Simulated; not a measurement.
## How Co converges under different mixers and occupations

We look at Co: the coordinates of a database entry, unrelaxed (space group I4/mmm), with 1 atom per cell. The cell is far larger than its atoms need, so the entry probably lacks atoms. Source: COD entry 4105684, which need not be the ambient phase.

```
Co
1.0
    -1.99549    1.99549    8.85685
     1.99549   -1.99549    8.85685
     1.99549    1.99549   -8.85685
Co
1
Direct
  0.00000 0.00000 0.00000
```

Site labels below count the atoms in this order, from 1.

Level of theory: DFT, PBE, PAW, plane waves, scalar-relativistic in a development build ahead of 0.2.0.

```yaml
plane_wave_cutoff: 420 eV
k_point_mesh: 7×7×9 (Γ-centred)
occupations: Fermi–Dirac smearing, 0.05 eV
spin: collinear, starting moments Co1 3.00 μB
```

The total moment includes the space between the atomic spheres.

The starting density is a sum of atomic densities. β is the mixing step of the charge; the magnetisation has a step of its own, which the program sets unless it is named.

With one magnetic atom in the cell its copies can only be parallel; orders in a larger cell may lie lower. Only one magnetic start was run, with no search, so the state need not be the lowest.

The mesh has less symmetry than the lattice, which lowers the symmetry of the run.

The run was started with:
```sh
dft run input.yaml --threads 2 --pin off --max-ram 5120MiB --backend cpu --events-out ev --progress --plain --runs-dir out
```

Machine: 2 threads of Arm Neoverse V1, on a shared host.

Each row changes the named settings. The search for lower states is off throughout, and rows that name a mixer don't switch to direct minimisation unless they say so. “A, then B” is a new run with the settings A changed by B. Counts include iterations that the program adds to test a close or to solve more bands, and some failed runs stop two short of their limit.

```tsv
settings	iteration limit	outcome	wall time (s)	result against the default run
default SCF settings	default	converged in 33 iterations	39	reference
Methfessel–Paxton smearing, width 0.3 eV	80	converged in 30 iterations	36	free energy shifted by -12.1 meV/atom, zero-width estimate shifted by -34.8 meV/atom
Broyden, β 0.3, preconditioner Resta	80	converged in 65 iterations	74	a free energy 157 meV/atom higher (another state), Resta's filter was dropped, as the levels read as a metal's, so the mixing went unfiltered, pressure -1.3 GPa against -1.1, moments Co1 2.55 μB against Co1 2.61
Anderson, β 1.2, history 8	80	input refused	0.03	invalid value for `scf.mixing.beta`: must be finite and in (0, 1]; got 1.2
Anderson, β 1.2, history 8, then β lowered to 0.3	80	converged in 78 iterations	83	a free energy 157 meV/atom higher (another state), pressure -1.3 GPa against -1.1, moments Co1 2.55 μB against Co1 2.61
k-point mesh 4x4x5	80	converged in 61 iterations	15	free energy shifted by -0.2 meV/atom, pressure -1.2 GPa against -1.1, moments Co1 2.55 μB against Co1 2.61
Broyden, β 0.4, magnetisation mixing 0.4	80	converged in 56 iterations	55	a free energy 157 meV/atom higher (another state), pressure -1.3 GPa against -1.1, moments Co1 2.55 μB against Co1 2.61
linear mixing, β 0.2, no preconditioner	80	converged in 52 iterations	60	a free energy 267 meV/atom lower (another state), pressure -1.2 GPa against -1.1, moments Co1 2.50 μB against Co1 2.61
Anderson, β 0.2, history 8, no preconditioner	80	converged in 65 iterations	71	a free energy 157 meV/atom higher (another state), pressure -1.3 GPa against -1.1, moments Co1 2.55 μB against Co1 2.61
Anderson, β 1.0, backtracking line search	80	converged in 30 iterations	44	a free energy 267 meV/atom lower (another state), pressure -1.2 GPa against -1.1, moments Co1 2.50 μB against Co1 2.61
Broyden, β 0.9, history 16, no preconditioner	80	converged in 17 iterations	30	a free energy 267 meV/atom lower (another state), pressure -1.2 GPa against -1.1, moments Co1 2.50 μB against Co1 2.61
fixed occupations	80	input refused	0.06	inconsistent input (scf.occupations.method, magnetization): a σ = 0 step fill (method: fixed, [...]
fixed occupations, then Fermi–Dirac smearing of 0.1 eV	80	converged in 64 iterations	320	free energy shifted by -317 meV/atom, zero-width estimate shifted by -321 meV/atom, moments Co1 2.54 μB against Co1 2.61
```

With the default settings (MSR1 mixing, preconditioner none) the run converges, spin-polarised, site moments Co1 2.61 μB, total 2.67 μB per cell, no gap on the k-mesh. 2 of 13 runs gave no result.
